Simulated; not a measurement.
Input and command of a calculation (plane waves; scalar-relativistic PAW potentials unless the input names others):

```yaml
crystal:
  lattice:
    - [2.8840070551, -4.9912058898, -0.0043868766]
    - [2.8840070551, 4.9912058898, -0.0043868766]
    - [-1.8863729999, 0.0, 5.4977946685]
  atoms:
    - { symbol: Al, position: [0.833558835, 0.166441165, 0.0] }
    - { symbol: Al, position: [0.166441165, 0.833558835, 0.0] }
    - { symbol: Cl, position: [0.0724110478, 0.4222302692, 0.7629427846] }
    - { symbol: Cl, position: [0.5777697308, 0.9275889522, 0.2370572154] }
    - { symbol: Cl, position: [0.9275889522, 0.5777697308, 0.2370572154] }
    - { symbol: Cl, position: [0.4222302692, 0.0724110478, 0.7629427846] }
    - { symbol: Cl, position: [0.2266422639, 0.2266422639, 0.2408449186] }
    - { symbol: Cl, position: [0.7733577361, 0.7733577361, 0.7591550814] }
basis:
  ecutwfc: 420
kpoints:
  mp_grid: { grid: [6, 6, 4] }
hamiltonian:
  xc: pbe
  dispersion: d3bj
scf:
  occupations: { method: gaussian, width: 0.02 }
  max_iter: 60
output:
  forces: true
  eigenvalues: true
  stress: true
relax:
  adjacent_minimum: "off"
  f_tol: 1.0e-09
  max_steps: 30
  cell: { stress_tol: 0.1, fix: [volume] }
```

```bash
dft run input.yaml --threads 2 --pin off --max-ram 5120MiB --backend cpu --events-out ev --progress --plain --runs-dir out
```

Abridged log:
```
The last accepted step is kept in <dir> (removed where the run ends without a failure and the disk answers)
Pseudopotentials: kind: paw
Pseudopotential: Al, paw, valence charge 3, recommended cutoff 420 eV (normal)
Pseudopotential: Cl, paw, valence charge 7, recommended cutoff 420 eV (normal)
Functional definition: PBE
Crystal: 8 atoms, lattice volume = 158.195 Å³
Basis set: ecut = 420 eV, 3099 PW (Γ), exchange–correlation on 80×80×80 points (8 copies of the dense FFT grid, shifted against one another)
Bands: 32, of which v1, the nominal top of the filled ones, is band 24 counted from 1 (23 counted from 0)
Symmetry: 4 space group operations
Space group: C2/m (ITA 12), of the structure as read, at distance tolerance 5.4e-5 Å
k-points: 47 of 144
Initial density: superposition of atomic densities (neutral atoms: chi_scale 0, normalization atom), corrected by the library's trained network
Initial wavefunctions: pseudopotential atomic-orbital guess
Functional: x = pbe(κ = 0.804, μ = 0.21951497), c = pbe(β = 0.06672455)
SCF iter   1: F=—  HF=-7565.485179 eV  |F-HF|=—  |Δ(HF+E_count)|=         —  Δρ=1.15e-3  dr2=1.16e-3  ethr=1.77e-3  ⟨swp⟩=9.1  Hψ=8726  notcnv=0  defer=3
SCF iter   2: F=—  HF=-7565.484653 eV  |F-HF|=—  |Δ(HF+E_count)|=   5.27e-4  Δρ=7.28e-4  dr2=7.90e-4  ethr=2.41e-6  ⟨swp⟩=2.2  Hψ=3230  notcnv=0  defer=108
SCF iter   3: F=—  HF=-7565.484584 eV  |F-HF|=—  |Δ(HF+E_count)|=   6.88e-5  Δρ=3.18e-4  dr2=1.16e-4  ethr=1.65e-6  ⟨swp⟩=2.9  Hψ=2422  notcnv=0  defer=108
SCF iter   4: F=—  HF=-7565.484713 eV  |F-HF|=—  |Δ(HF+E_count)|=   1.29e-4  Δρ=8.02e-5  dr2=1.67e-5  ethr=2.43e-7  ⟨swp⟩=2.1  Hψ=2312  notcnv=0  defer=108
SCF iter   5: F=—  HF=-7565.484689 eV  |F-HF|=—  |Δ(HF+E_count)|=   2.45e-5  Δρ=2.27e-5  dr2=1.52e-6  ethr=3.48e-8  ⟨swp⟩=2.1  Hψ=2070  notcnv=0  defer=108
SCF iter   6: F=-7565.484689 eV  HF=-7565.484689 eV  |F-HF|=2.05e-8  |Δ(HF+E_count)|=   4.58e-7  Δρ=3.41e-6  dr2=2.15e-8  ethr=2.08e-10  ⟨swp⟩=9.4  Hψ=7731  notcnv=0
SCF 1 converged in 6 iterations: F = -7565.484689 eV  dr2 = 2.15e-8
relax step   1: F+E_penalty+E_count = -7565.48468928 eV  Δ(F+E_penalty+E_count) = +0.000e0 eV  max|allowed force component| = 2.532e-1 eV/Å  Δτ_max = 0.0000 Å  P = +5.050 GPa  Ω = 158.195 Å³  fix = [volume]  reactions: volume +5.050 GPa (6 SCF iters, dr2 threshold 1.00e-7 eV, accepted)
Basis set: ecut = 420 eV, 3085 PW (Γ), exchange–correlation on 80×80×80 points (8 copies of the dense FFT grid, shifted against one another)
Initial density: handed on by an earlier stage of this run
Initial wavefunctions: those handed on with the density
SCF iter   1: F=—  HF=-7565.507155 eV  |F-HF|=—  |Δ(HF+E_count)|=         —  Δρ=1.53e-3  dr2=4.49e-3  ethr=8.67e-6  ⟨swp⟩=2.7  Hψ=8624  notcnv=0
SCF iter   2: F=—  HF=-7565.506030 eV  |F-HF|=—  |Δ(HF+E_count)|=   1.12e-3  Δρ=7.02e-4  dr2=6.18e-4  ethr=8.67e-6  ⟨swp⟩=2.0  Hψ=2500  notcnv=0
   ...
SCF iter   2: F=—  HF=-7565.506965 eV  |F-HF|=—  |Δ(HF+E_count)|=   3.71e-5  Δρ=5.84e-7  dr2=5.17e-10  ethr=1.00e-12  ⟨swp⟩=6.6  Hψ=7511  notcnv=0
SCF iter   3: F=—  HF=-7565.506965 eV  |F-HF|=—  |Δ(HF+E_count)|=  1.88e-10  Δρ=4.99e-7  dr2=3.57e-10  ethr=1.00e-12  ⟨swp⟩=1.0  Hψ=1504  notcnv=0
SCF iter   4: F=-7565.506965 eV  HF=-7565.506965 eV  |F-HF|=4.47e-10  |Δ(HF+E_count)|=  6.64e-11  Δρ=4.71e-7  dr2=3.14e-10  ethr=1.00e-12  ⟨swp⟩=2.0  Hψ=3826  notcnv=0
SCF 29 converged in 4 iterations: F = -7565.506965 eV  dr2 = 3.14e-10
relax step  29: F+E_penalty+E_count = -7565.50696520 eV  Δ(F+E_penalty+E_count) = +8.640e-11 eV  max|allowed force component| = 6.951e-6 eV/Å  Δτ_max = 0.0000 Å  P = +3.702 GPa  Ω = 158.195 Å³  energy of the carried Pulay correction = -6.777e-18 eV  fix = [volume]  (4 SCF iters, rejected (line search))
SCF iter   1: F=—  HF=-7565.507002 eV  |F-HF|=—  |Δ(HF+E_count)|=         —  Δρ=2.37e-7  dr2=8.02e-11  ethr=1.00e-12  ⟨swp⟩=2.4  Hψ=7973  notcnv=0
SCF iter   2: F=—  HF=-7565.506965 eV  |F-HF|=—  |Δ(HF+E_count)|=   3.71e-5  Δρ=5.88e-7  dr2=5.23e-10  ethr=1.00e-12  ⟨swp⟩=6.6  Hψ=7511  notcnv=0
SCF iter   3: F=—  HF=-7565.506965 eV  |F-HF|=—  |Δ(HF+E_count)|=  1.86e-10  Δρ=5.05e-7  dr2=3.65e-10  ethr=1.00e-12  ⟨swp⟩=1.0  Hψ=1504  notcnv=0
SCF iter   4: F=—  HF=-7565.506965 eV  |F-HF|=—  |Δ(HF+E_count)|=  6.46e-11  Δρ=4.78e-7  dr2=3.25e-10  ethr=1.00e-12  ⟨swp⟩=1.0  Hψ=1504  notcnv=0
SCF iter   5: F=-7565.506965 eV  HF=-7565.506965 eV  |F-HF|=4.14e-10  |Δ(HF+E_count)|=  6.73e-11  Δρ=4.50e-7  dr2=2.86e-10  ethr=1.00e-12  ⟨swp⟩=2.0  Hψ=3766  notcnv=0
SCF 30 converged in 5 iterations: F = -7565.506965 eV  dr2 = 2.86e-10
relax step  30: F+E_penalty+E_count = -7565.50696520 eV  Δ(F+E_penalty+E_count) = +7.185e-11 eV  max|allowed force component| = 6.931e-6 eV/Å  Δτ_max = 0.0000 Å  P = +3.702 GPa  Ω = 158.195 Å³  energy of the carried Pulay correction = -2.259e-18 eV  fix = [volume]  (5 SCF iters, rejected (line search))
Step failed. What follows is not a result of the run: it is the report of the last solve that finished, which converged after 5 SCF iterations.
Free energy (F): -7565.506965 eV
Harris-Foulkes:  -7565.506965 eV  (|F-HF|=4.14e-10)
Internal energy: -7565.506965 eV  (E = F + TS)
E sigma→0 (E₀):  -7565.506965 eV
Fermi energy:    6.013056 eV
  E_disp       = -1.933756  (pairwise vdW)
--- Forces (eV/Å), atoms counted from 1 ---
  atom   1  Al     0.00000000    -0.00000693     0.00000000
  atom   2  Al     0.00000000     0.00000693     0.00000000
  atom   3  Cl     0.00000093     0.00000095     0.00000099
  atom   4  Cl    -0.00000093     0.00000095    -0.00000099
  atom   5  Cl    -0.00000093    -0.00000095    -0.00000099
  atom   6  Cl     0.00000093    -0.00000095     0.00000099
  atom   7  Cl    -0.00000321     0.00000000    -0.00000310
  atom   8  Cl     0.00000321     0.00000000     0.00000310
--- Stress (GPa, compression-positive) ---
        3.688606       0.000000      -0.000012
        0.000000       3.688598       0.000000
       -0.000008       0.000000       3.688611
  P = ⅓ Tr σ = 3.6886 GPa (36.886 kbar)
End of that report.
this run last wrote the structure of step 8 to <dir>
Error: variable-cell relaxation stalled after 30 steps at max|allowed force component| = 5.77e-6 eV/Å and largest principal stress residual = 1.15e-5 GPa on the free part of the cell. The steepest-descent line search rejected every trial down to 8.1e-11 Å displacement and 5.4e-12 strain, where the enthalpy objective changed by +7.19e-11 eV while forces and stress predict -1.39e-15 eV. More steps can't fix this, so tighten `scf.convergence` (under a hybrid functional `scf.exx.energy_threshold` too), narrow the smearing (`scf.occupations.width`), refine the k-mesh (`kpoints`) and, where the inpu ...
```

**Question.** Find the fault.

**Answer.** The fault is a force tolerance far below the noise that an SCF leaves in forces (relax.f_tol: 0.01 → 1e-09, the first being the value of the sound run). Setting it back cures it. The run stopped without converging. A reference run from the same start on usual settings converged, and the end of its own relaxation has pressure 3.70 GPa, largest force 0.002 eV/Å, gap on the mesh 4.84 eV (its cell was held, or driven to that pressure on purpose).

The run took 3.8 min on 2 threads of Intel(R) Xeon(R) Processor @ 2.70GHz, with other jobs on the host, peak memory 0.54 GiB.